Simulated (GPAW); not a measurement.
Runs of GPAW 26.7.0 on Sn2Pt. The structure is cubic, space group Fm-3m (No. 225). The conventional cell has a = 6.425 Å, b = 6.425 Å, c = 6.425 Å, α = 90.00°, β = 90.00°, γ = 90.00°. Around Pt (site symmetry m-3m) lie 8 Sn at 2.78 Å. Around Sn (site symmetry -43m) lie 4 Pt at 2.78 Å. 

```tsv
level	gap on the mesh (eV)	pressure (GPa)	relaxed volume (Å³/atom)
PBEsol+D3(BJ)+ATM	none	0.0	(a)
PBEsol	none	0.0	22.36
PBEsol+D3	none	0.0	(b)
PBEsol+D3(BJ)	none	0.1	21.66
PBEsol+D4	none	0.0	21.96
```

Alike in all rows: task relaxation of cell and atoms; potentials or basis PAW data sets generated in the run's folder for this functional, pw; no spin polarisation; cell relaxed; k mesh 7 × 7 × 7; cutoff (eV) 600; smearing fermi-dirac 0.05 eV.

Q: Estimate the missing entries.

A: (a) 21.76; (b) 21.87.

Caveats: the real-space grid changes only in steps as the cell moves; pairwise dispersion overbinds metals, which lowers pressure and volume (some runs).

A k mesh can miss the band edges, and the runs leave out spin-orbit coupling on Pt, Sn.

A gap of «none» marks a metal or a gap under the smearing width.

Cost: 5 timed runs behind this (inputs of 3 atoms) took 1.7 to 3.3 min of wall time each (median 1.8 min), on one thread of Arm Neoverse V1. Among them: PBEsol+D3 cell relaxation, 1.7 min; PBEsol+D4 cell relaxation, 3.3 min. This isn't a like-for-like benchmark. The hosts were shared, so the times are rough.
